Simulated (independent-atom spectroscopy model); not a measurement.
**MgV₂O₅: calculated X-ray and electron spectroscopy data**

Density 3.217 g/cm³ (from a DFT-relaxed cell); formula mass 206 g/mol; mass fractions Mg 11.8 %, V 49.4 %, O 38.8 %.

**Photon attenuation.** Calculated by the mixture rule from the Elam, Ravel and Sieber tables (narrow beam).

```
hν (keV)  μ/ρ (cm²/g)  half-value layer (mm)  photo (%)  coherent (%)  incoherent (%)
    2.02         1016                0.00212       99.8           0.2             0.0
      15        21.14                  0.102       97.6           1.9             0.6
    33.7        2.182                  0.987       87.8           5.5             6.6
    54.6       0.6413                   3.36       68.8           8.4            22.8
   59.54       0.5298                   4.07       63.8           8.8            27.4
   122.1       0.1798                   12.0       20.2           7.1            72.7
   140.5       0.1598                   13.5       14.6           6.2            79.2
     150       0.1523                   14.1       12.5           5.7            81.8
     200       0.1278                   16.9        6.1           3.9            89.9
     511      0.08315                   25.9        0.6           1.0            98.4
```

**X-ray fluorescence.** Simulated primary fluorescence of a thick homogeneous sample (Sherman equation, xraylib cascade cross sections); no secondary enhancement or detector response. Only a fixed set of main lines is modelled (Kα, Kβ; from Sc Lℓ, Lη, Lα, Lβ1-4,6,15, Lγ1-3; from Gd Mα and Mβ, which are rough), and Siegbahn partners within 80 eV are merged at their weighted mean. Lines under 1 keV or 0.3 % are left out.

Conditions: 17.479 keV photons, incidence 60°, take-off 40° from the surface.

| energy (keV) | assignment | relative intensity | depth (μm) |
| --- | --- | --- | --- |
| 4.950 | V Kα1,2 | 100.0 | 21 |
| 5.427 | V Kβ1,3 | 16.6 | 26 |

The depth is the 1/e sampling depth of each line in this geometry.

**X-ray optical constants.** Calculated from Henke scattering factors for independent atoms, n = 1 − δ + iβ; rough below about 100 eV and near edges. The attenuation length counts photoabsorption alone, and no critical angle is given where β exceeds 0.3 δ.

```tsv
hν (eV)	δ	β	attenuation length (μm)	critical angle (°)
91.84	3.973e-02	2.343e-02	0.0459	–
98.4	3.612e-02	2.001e-02	0.0501	–
157	1.644e-02	6.272e-03	0.100	–
183.3	1.265e-02	4.136e-03	0.130	–
392.4	2.667e-03	3.841e-04	0.655	4.18
676.8	1.133e-03	6.055e-04	0.241	–
2293.2	1.218e-04	1.008e-05	4.27	0.894
2430	1.083e-04	8.129e-06	4.99	0.843
6403.8	1.529e-05	1.090e-06	14.1	0.317
8070	9.807e-06	4.689e-07	26.1	0.254
9251.7	7.486e-06	2.816e-07	37.9	0.222
```

The total electron density is 0.921 per Å³.

**Photoelectron survey.** Simulated without chemical shifts from Dirac-Slater cross sections, dipole angular factors and TPP-2M paths; analyser transmission is flat. The TPP-2M gap parameter is set to 0, which shortens the paths if the solid is an insulator. Listed are full shells bound by more than 14 eV, with kinetic energy above 150 eV and area above 1 % of the strongest (a doublet is listed only if both partners pass the cuts on binding and kinetic energy, and then whole if its stronger partner passes 1 %); Auger lines and the 2s levels of N, O and F are left out, and shallow levels are bands in real solids.

Conditions: photon energy 1486.7 eV, 54.7° between source and analyser.

```
binding energy (eV)  assignment  relative intensity
               37.2        V 3p                18.7
               49.3       Mg 2p                 3.1
               66.3        V 3s                10.0
               88.6       Mg 2s                 5.3
              512.1     V 2p3/2                86.5
              519.8     V 2p1/2                44.4
              532.0        O 1s               100.0
              626.7        V 2s                45.8
             1303.0       Mg 1s                26.2
```
